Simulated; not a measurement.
# Relaxation of GaCuSe2, part 2 of 2

Wanted: the geometry at rest of GaCuSe2 (a structure type of another compound, with these elements put in), relaxing cell and atoms, and its electronic structure there.

DFT, PBEsol, no spin polarisation, plane waves, PAW. Relaxing cell and atoms. The steps go on from the part before.

**6. Real-space fields**

Maps in the plane spanned by a and b at height 0.250 along c (axes of the input's cell), one cell: a runs left to right (17 points from zero), b bottom to top (17 points), 90° apart. These are the smooth PAW fields, not the true ones near the nuclei.

Valence density. Ten steps from '0' (0.02 e/Å³) to '9' (42.20 e/Å³), finer at the low end (step k begins (100^(k/10) - 1)/99 of the way up):
```
00000000011111000
00000000000000000
01111000000000000
12221100000000001
25652100000000001
37973100000000001
37973100000000001
24542100000000001
12221100000000000
01110000000000000
00000000000000000
00000000111111000
00000000123431100
00000000147852100
00000001248973100
00000000136752100
00000000123321100
```

ELF. Ten even steps from '0' (0.01) to '9' (0.80):
```
11111124789997421
35554322356653212
78887532122221124
99999852100001137
98679863100000259
94138873000000279
95148873000000269
99789863100000158
99999742100111136
68887432223322123
24443223467764212
11111125799998421
00000136899899731
00000147984379851
00000147972159961
00000147985489851
00000136899999731
```

Atoms within 0.2 Å of the plane, in fractions of a and b: Se at (0.63, 0.12), Se at (0.12, 0.63).

Along short contacts, where the density is least:

```
contact  length (Å)  minimum at (fraction)  density (e/Å³)   ELF
Se1–Ga7       2.433                   0.55           0.487  0.53
```

**7. Summary of results**

This closing draws on all 2 parts.

| quantity | value |
| --- | --- |
| moves | 4 |
| energy gained | 52.2 meV/atom |
| largest move | 0.10 Å (Se) |
| space group (0.01 Å), before / after | I-42d / I-42d |
| cell | a = 5.569 Å, b = 5.569 Å, c = 6.795 Å, α = 65.81°, β = 65.81°, γ = 90.00° |
| volume | 21.47 Å³/atom (-8.6 %) |
| pressure at the end | 0.00 GPa |
| formation energy (elements from separate runs) | -0.46 eV/atom |
| gap (mesh) | 0.12 eV, direct |
| Bader charges | Se -0.63, Cu +0.32, Ga +0.93 e |

What this shows: The volume shrank by 8.6 %, and the largest move of an atom is 0.10 Å apart from the change of the cell; the energy fell by 52.2 meV per atom. The run held to 8 symmetry operations, so a lower structure without them is not ruled out. It is gapped: 0.12 eV, direct at the points sampled. Gaps from semilocal functionals tend to lie below the measured ones. Ga loses most charge (+0.93 e on average) and Se gains most (-0.63 e). Against the elements' reference phases (Se trigonal (grey) selenium, Cu fcc, alpha-Ga (Cmce); separate runs with the same functional) the formation energy is -0.46 eV per atom, a bound cell by that test.

Against the measured lattice constant c of GaCuSe2, 11.052 Å (powder; “Growth and anisotropy of transport properties of CuGaSe2 single crystals”, 2018, pmc:6251020), the calculated 11.074 Å is off by +0.2 %. The calculation has no thermal expansion or zero-point motion, which count for tenths of a per cent.

Timing: the run behind this (8 atoms in its input) took 2.7 min of wall time on 2 threads of Arm Neoverse V2. Launch command: `dft run input.yaml --threads 2 --pin off --max-ram 3584MiB --backend cpu --events-out ev --progress --plain --runs-dir out`. The host was shared, so the time is rough. The program was a development build.
